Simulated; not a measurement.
## CaHg: how the free axis answers a strain

CaHg, Pm-3m, a = 3.800 Å. The structure is a Materials Project entry; whether it is the stable form wasn't checked. The program: PBE, PAW, 420 eV, Γ-centred 12×12×12 mesh on 2 atoms, Gaussian smearing 0.10 eV; no spin polarisation. Series: biaxial strain in the a-b plane, c and atoms relaxed; x is the strain in per cent. y is the change of c in per cent of 3.800 Å.

```tsv
x (%)	y (%)
-6.0	?
-4.0	4.88
-2.0	2.55
0.0	0.00
2.0	-2.03
4.0	-2.99
6.0	-4.07
```

Task: Fit y = c1 x + c2 x² to the other rows, say what c1 measures, and predict the missing y.

Result: Least squares on the rows shown. y = −1.020 x + 0.05767 x². With no stress along c, c1 = −2C12/C11 = -1.020. At x = -6.0 the fit asked for gives 8.20 %. The run gave 7.14 %, so the fit is 1.06 % too high, 9.5 % of the span of the series, against an rms of 0.18 % on the fitted rows. The row lies outside the fitted range. With a term in x³ added, a fit to the same known rows predicts 7.88 %, which recovers part of the miss; the known rows don't hold the rest.

Spin–orbit coupling is left out, which can shift energies with elements as heavy as these.

Wall time of the runs with 2 atoms in the input, where recorded: PBE single point, 4.4 s; PBE cell relaxation (6 runs), 33 to 42 s each. They ran on one thread (processor not recorded). Each time covers all that its run computed. The program was a development build.
